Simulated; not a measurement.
# NbRh (P4/mmm): further runs, part 2 of 2

The steps go on from the part before.

### 4 Relaxation of cell and atoms, RPBE+D3(BJ)

Input file input.yaml:

```yaml
crystal:
  lattice:
    - [2.842, 0.0, 0.0]
    - [0.0, 2.842, 0.0]
    - [0.0, 0.0, 3.809]
  atoms:
    - { symbol: Rh, position: [0.5, 0.5, 0.5] }
    - { symbol: Nb, position: [0.0, 0.0, 0.0] }
hamiltonian:
  xc: rpbe
  pseudopotentials: { kind: paw }
  dispersion: d3bj
kpoints:
  mp_grid: { grid: [9, 9, 7] }
scf:
  occupations: { method: fermi_dirac, width: 0.05 }
output:
  forces: true
  stress: true
  eigenvalues: true
  write_density: true
  write_potential: true
  elf: true
  volumetric_format: npy
relax:
  f_tol: 0.01
  max_steps: 40
  cell: { stress_tol: 0.05 }
```

Potentials or basis: built-in PAW.

On the command line:

```bash
> dft run input.yaml --threads 2 --pin off --max-ram 5632MiB --backend cpu --events-out ev --progress --plain --runs-dir out
```

What it wrote:

```text
Warning: RAYON_NUM_THREADS=2 ignored (pool sized by the plan → 2); use --threads N
Engine: dft, aarch64-unknown-linux-gnu
Pseudopotentials: kind: paw
Pseudopotential: Rh, paw, valence charge 17, recommended cutoff 420 eV (normal), Rh.paw
Pseudopotential: Nb, paw, valence charge 13, recommended cutoff 420 eV (normal), Nb.paw
Functional definition: RPBE
  parameter kappa = 0.804
  parameter beta = 0.06672455060314922
  exchange = rpbe_x(kappa = kappa, mu = beta*pi^2/3)
  correlation = pbe_c(beta = beta)
Crystal: 2 atoms, lattice volume = 30.765 Å³
Basis set: ecut = 420 eV, 617 PW (Γ), exchange–correlation on 40×40×54 points (8 copies of the dense FFT grid, shifted against one another)
Bands: 19, of which v1, the nominal top of the filled ones, is band 15 counted from 1 (14 counted from 0)
Symmetry: 16 space group operations
Space group: P4/mmm (ITA 123), of the structure as read, at distance tolerance 3.1e-5 Å
k-points: 60 of 567
Non-local potential: Rh, projectors of the file, l = 0: 3, l = 1: 2, l = 2: 2, l = 3: 1
Non-local potential: Nb, projectors of the file, l = 0: 3, l = 1: 2, l = 2: 2, l = 3: 1
PAW form: soft (Blöchl's): semilocal exchange-correlation on the pseudo side does not see the compensation charge
PAW frozen core: Rh, regenerated for the run's functional, and the local potential with it (the file was generated under x = pbe(κ = 0.804, μ = 0.2195149727645171), c = pbe(β = 0.06672455060314922))
PAW frozen core: Nb, regenerated for the run's functional, and the local potential with it (the file was generated under x = pbe(κ = 0.804, μ = 0.2195149727645171), c = pbe(β = 0.06672455060314922))
PAW one-centre angular grid: Rh, 590 points (default); XC on 64 Gauss nodes
PAW one-centre angular grid: Nb, 590 points (default); XC on 64 Gauss nodes
Initial density: superposition of atomic densities (neutral atoms: chi_scale 0, normalization atom), corrected by the library's trained network
Initial wavefunctions: pseudopotential atomic-orbital guess
Functional: x = rpbe, c = pbe(β = 0.06672455060314922)
SCF iter   1: F=—  HF=-10978.616444 eV  |F-HF|=—  |Δ(HF+E_count)|=         —  Δρ=1.26e-2  dr2=7.32e-2  ethr=1.77e-3  ⟨swp⟩=4.5  Hψ=4656  notcnv=0
preconditioner: auto → none  [metal: Δε(μ)=0.030 eV  Ē_g=5.304 eV  σ=0.050 eV  W_gap=0.15  n_scr=6 (ndim 8)  ℏωp=25.0 eV  f_vac=0.000  D(μ)=1.53/eV (n_scr^D=14)  sad-step TF]
SCF iter   2: F=—  HF=-10978.613221 eV  |F-HF|=—  |Δ(HF+E_count)|=   3.22e-3  Δρ=7.75e-3  dr2=3.25e-2  ethr=2.44e-4  ⟨swp⟩=1.1  Hψ=1628  notcnv=0
SCF iter   3: F=—  HF=-10978.609997 eV  |F-HF|=—  |Δ(HF+E_count)|=   3.22e-3  Δρ=1.51e-3  dr2=9.31e-4  ethr=1.08e-4  ⟨swp⟩=1.5  Hψ=1180  notcnv=0
SCF iter   4: F=—  HF=-10978.609896 eV  |F-HF|=—  |Δ(HF+E_count)|=   1.01e-4  Δρ=2.74e-4  dr2=1.23e-5  ethr=3.10e-6  ⟨swp⟩=2.0  Hψ=1460  notcnv=0
SCF iter   5: F=—  HF=-10978.609903 eV  |F-HF|=—  |Δ(HF+E_count)|=   7.11e-6  Δρ=7.30e-5  dr2=1.17e-6  ethr=4.08e-8  ⟨swp⟩=2.0  Hψ=1914  notcnv=0
SCF iter   6: F=-10978.609903 eV  HF=-10978.609903 eV  |F-HF|=2.26e-8  |Δ(HF+E_count)|=   8.56e-8  Δρ=1.43e-5  dr2=4.46e-8  ethr=3.33e-10  ⟨swp⟩=6.2  Hψ=7195  notcnv=0
SCF 1 converged in 6 iterations: F = -10978.609903 eV  dr2 = 4.46e-8
relax step   1: F+E_penalty+E_count = -10978.60990302 eV  Δ(F+E_penalty+E_count) = +0.000e0 eV  max|allowed force component| = 7.889e-31 eV/Å  Δτ_max = 0.0000 Å  P = -34.995 GPa  Ω = 30.765 Å³  (6 SCF iters, dr2 threshold 1.00e-7 eV, accepted)
Crystal: 2 atoms, lattice volume = 26.646 Å³
Basis set: ecut = 420 eV, 521 PW (Γ), exchange–correlation on 40×40×54 points (8 copies of the dense FFT grid, shifted against one another)
[... 52 lines left out ...]
SCF iter   7: F=-10979.094417 eV  HF=-10979.094417 eV  |F-HF|=0.00e0  |Δ(HF+E_count)|=    0.00e0  Δρ=1.43e-9  dr2=1.88e-16  ethr=1.00e-12  ⟨swp⟩=2.9  Hψ=3679  notcnv=0
SCF 5 converged in 7 iterations: F = -10979.094417 eV  dr2 = 1.88e-16
relax step   5: F+E_penalty+E_count = -10979.09441714 eV  Δ(F+E_penalty+E_count) = -1.638e-6 eV  max|allowed force component| = 9.565e-30 eV/Å  Δτ_max = 0.0000 Å  P = -0.000 GPa  Ω = 26.877 Å³  energy of the carried Pulay correction = +2.229e-3 eV  (7 SCF iters, accepted)
Basis set: ecut = 420 eV, 529 PW (Γ), exchange–correlation on 40×40×50 points (8 copies of the dense FFT grid, shifted against one another)
Initial wavefunctions: pseudopotential atomic-orbital guess (no wavefunctions were taken with the density)
iter 1 solved again at ethr=7.69e-8 eV; its pass at ethr=3.10e-3 eV (dr2=2.31e-5 eV) is discarded
SCF iter   1: F=—  HF=-10979.091910 eV  |F-HF|=—  |Δ(HF+E_count)|=         —  Δρ=4.48e-4  dr2=8.41e-6  ethr=7.69e-8  ⟨swp⟩=3.0  Hψ=7662  notcnv=0
SCF iter   2: F=—  HF=-10979.091954 eV  |F-HF|=—  |Δ(HF+E_count)|=   4.33e-5  Δρ=2.05e-4  dr2=1.51e-6  ethr=2.80e-8  ⟨swp⟩=2.4  Hψ=1983  notcnv=0
SCF iter   3: F=—  HF=-10979.091953 eV  |F-HF|=—  |Δ(HF+E_count)|=   2.33e-7  Δρ=3.69e-5  dr2=8.01e-8  ethr=5.04e-9  ⟨swp⟩=2.0  Hψ=1966  notcnv=0
SCF iter   4: F=—  HF=-10979.091953 eV  |F-HF|=—  |Δ(HF+E_count)|=   8.93e-8  Δρ=8.15e-6  dr2=4.43e-9  ethr=2.67e-10  ⟨swp⟩=2.0  Hψ=2035  notcnv=0
SCF iter   5: F=—  HF=-10979.091953 eV  |F-HF|=—  |Δ(HF+E_count)|=   6.33e-9  Δρ=1.02e-6  dr2=3.38e-10  ethr=1.48e-11  ⟨swp⟩=2.5  Hψ=1862  notcnv=0
SCF iter   6: F=-10979.091953 eV  HF=-10979.091953 eV  |F-HF|=3.64e-12  |Δ(HF+E_count)|=  9.46e-11  Δρ=1.14e-7  dr2=1.28e-12  ethr=1.00e-12  ⟨swp⟩=4.0  Hψ=5642  notcnv=0
SCF 6 converged in 6 iterations: F = -10979.091953 eV  dr2 = 1.28e-12
relax step   6: F+E_penalty+E_count = -10979.09195338 eV  Δ(F+E_penalty+E_count) = +2.464e-3 eV  max|allowed force component| = 1.528e-29 eV/Å  Δτ_max = 0.0000 Å  P = +0.018 GPa  Ω = 26.877 Å³  stress off target by 3.22e-2 GPa  SCF on the basis re-selected at this cell (its energy is not comparable with the rows above)  (6 SCF iters)
basis re-selected at this cell: Δ(F+E_penalty+E_count) = +2.464e-3 eV, ΔP = +0.018 GPa vs the last step (what re-selecting the basis moved, of the pressure what is left beyond the Pulay correction that the steps carried, after the strain that the cell walked since its last selection, with what the two solves' SCF thresholds leave and, on support functions, any second-order correction that the steps lacked; it is no measure of the basis error at this ecutwfc). The dense FFT grid was sized anew with the basis: this SCF ran on 20×20×25 points, the steps before it on 20×20×27, so part of this shift can come from that change (see relax.cell in the input reference). This SCF's stress stands 3.22e-2 GPa from its target on what of the cell is left free (relax.cell.stress_tol is 5.00e-2 GPa) and its largest allowed force component is 1.53e-29 eV/Å (relax.f_tol is 1.00e-2 eV/Å): within both
SCF converged after 6 iterations
Free energy (F): -10979.091953 eV
Harris-Foulkes:  -10979.091953 eV  (|F-HF|=3.64e-12)
Internal energy: -10979.082666 eV  (E = F + TS)
E sigma→0 (E₀):  -10979.087310 eV
Entropy (-TS):   -0.009287 eV (-4.643 meV/atom)
Fermi energy:    24.261929 eV
--- Per-component energies (eV) ---
  E_band       = -47.609069
  E_kinetic    = 983.427138
  E_local      = -2125.919975  (includes V_loc(G=0)·N_el)
  E_nonlocal   = 473.027201
  E_hartree    = 749.930212
  E_xc         = -403.541861
  E_vxc        = -499.212926  (∫ρ·V_xc dr)
  E_paw        = -6675.164713  (= ΣΔE_a)
  E_vpaw       = -378.791796  (= ΣTr[D̂ρ^β])
  E_aug_tail   = 0.000907  (compensation charges beyond the density's cutoff)
  E_ewald      = -3971.158077
  E_disp       = -9.493459  (pairwise vdW)
  E_core_change = -0.190039  (= ΣΔE_core)
  E_smearing   = -0.009287  (= −TS)
  E_closure    = 0.000000  (closes the sum)
  Σ components = -10979.091953   (vs F -10979.091953, Δ=0.00e0)
--- Forces (eV/Å), atoms counted from 1 ---
  atom   1  Rh     0.00000000    -0.00000000     0.00000000
  atom   2  Nb     0.00000000     0.00000000     0.00000000
  max |Σ_I F_I| component: 3.25e-29 eV/Å
--- Stress (GPa, compression-positive) ---
        0.011388       0.000000       0.000000
        0.000000       0.011388       0.000000
        0.000000       0.000000       0.032154
  P = ⅓ Tr σ = 0.0183 GPa (0.183 kbar)
--- Band table (eV; the first three rows and the last of 60) ---
  k-point 0: bands = ["-54.4658", "-30.4012", "-22.4980", "-22.1680", "-22.1680", "-6.5189", "-5.7105", "-5.7105", "16.7113", "17.7435", "18.2664", "21.6457", "21.6457", "22.8844", "23.6485", "25.5405", "29.2659", "29.2659", "29.2667"]
  k-point 1: bands = ["-54.4656", "-30.4043", "-22.4907", "-22.1675", "-22.1675", "-6.5521", "-5.7135", "-5.7135", "17.0461", "17.9656", "18.3968", "21.7836", "21.7836", "22.6042", "23.6796", "25.1525", "28.5015", "28.7022", "28.7022"]
  k-point 2: bands = ["-54.4653", "-30.4112", "-22.4743", "-22.1665", "-22.1665", "-6.6262", "-5.7203", "-5.7203", "17.9141", "18.5869", "18.7545", "21.9323", "22.1449", "22.1449", "23.7519", "24.1041", "26.9187", "27.5792", "27.5792"]
  k-point 59: bands = ["-54.3909", "-29.9948", "-22.5120", "-22.5107", "-22.4120", "-7.0488", "-7.0485", "-6.2888", "19.3300", "19.7405", "20.3371", "20.4468", "22.1236", "22.2916", "23.0582", "25.2086", "27.4175", "30.9231", "34.0739"]
--- Relaxed structure (5 steps of the walk, 5 accepted, 1 SCFs on fresh bases) ---
  F+E_penalty+E_count = -10979.09195338 eV   max|allowed force component| = 1.528e-29 eV/Å   (the final SCF, on the basis selected at the relaxed cell)
  cell:  # Å, volume = 26.8770 Å³
    - [2.693648838513141, -4.503486060679121e-35, 0.0]
    - [-4.503486060679121e-35, 2.693648838513141, 0.0]
    - [0.0, 0.0, 3.7042312649803626]
  atoms:
    - { symbol: Rh, position: [0.5, 0.5, 0.5] }
    - { symbol: Nb, position: [6.776671162516664e-35, -1.2706258429718744e-35, 0.0] }
```

rho_z.tsv:

```text
# z_ang	rho[e/angstrom^3]
# format = dft-planar-average/11
# lattice	2.693648839	-0.000000000	0.000000000
# lattice	-0.000000000	2.693648839	0.000000000
# lattice	0.000000000	0.000000000	3.704231265
# sites	2
# site	45	1.346824419	1.346824419	1.852115632
# site	41	0.000000000	-0.000000000	0.000000000
0.000000	1.382311e0
0.148169	1.344713e0
0.296339	1.215497e0
0.444508	9.932260e-1
0.592677	7.420507e-1
0.740846	5.523039e-1
[... 17 lines left out ...]
3.407893	1.215497e0
3.556062	1.344713e0
```

Run time: 7.2 s. Hardware: 2 threads of Arm Neoverse V1, shared host; peak memory 0.34 GiB.

What came out:

```
Free energy                            : -10979.0920 eV
Relaxed volume                         : 13.44 Å³/atom
Relaxed cell                           : a = 2.694 Å, b = 2.694 Å, c = 3.704 Å, α = 90.00°, β = 90.00°, γ = 90.00°
Space group after relaxing (to 0.05 Å) : P4/mmm (No. 123)
Energy gained by relaxing              : 241.0 meV/atom
Ionic steps                            : 6
Pressure after relaxing                : 0.0 GPa
Band gap on the k mesh                 : none (metal or under the smearing width)
```

The path:
```
step  energy change (eV)  largest force (eV/Å)  volume (Å³)
   1              0.0000                0.0000        30.77
   2             -0.4761                0.0000        26.65
   3             -0.4838                0.0000        26.91
   4             -0.4845                0.0000        26.88
   5             -0.4845                0.0000        26.88
   6             -0.4820                0.0000        26.88
```

Final structure:
```
Rh Nb
1.0
     2.69365    0.00000    0.00000
     0.00000    2.69365    0.00000
     0.00000    0.00000    3.70423
Rh Nb
1 1
Direct
  0.50000 0.50000 0.50000
  0.00000 0.00000 0.00000
```

Caveat: the plane-wave basis is chosen anew once the cell has moved, so the energies of steps on either side of that aren't comparable; the volume moved by -13 % from the deposited cell, more than functionals usually miss; pairwise dispersion overbinds metals, which lowers pressure and volume; the PAW data sets come from PBE, with cores solved anew for the run's functional, which leaves a small shift of forces and pressure.

### 5 Overview

```csv
level,gap on the mesh (eV),pressure (GPa),relaxed volume (Å³/atom)
RPBE,none,0.0,16.11
PBEsol+D4,none,0.0,15.10
RPBE+D3(BJ),none,0.0,13.44
```

Alike in all rows: task relaxation of cell and atoms; potentials or basis built-in PAW; no spin polarisation; cell relaxed; k mesh 9 × 9 × 7; cutoff (eV) 420; smearing fermi-dirac 0.05 eV.

Caveats: the plane-wave basis is chosen anew once the cell has moved, so the energies of steps on either side of that aren't comparable; the PAW data sets come from PBE, with cores solved anew for the run's functional, which leaves a small shift of forces and pressure; pairwise dispersion overbinds metals, which lowers pressure and volume (some runs); the volume moved by -13 % from the deposited cell, more than functionals usually miss (some runs).

Total energies depend on the potentials used, so only differences within one code and one set of settings carry meaning.
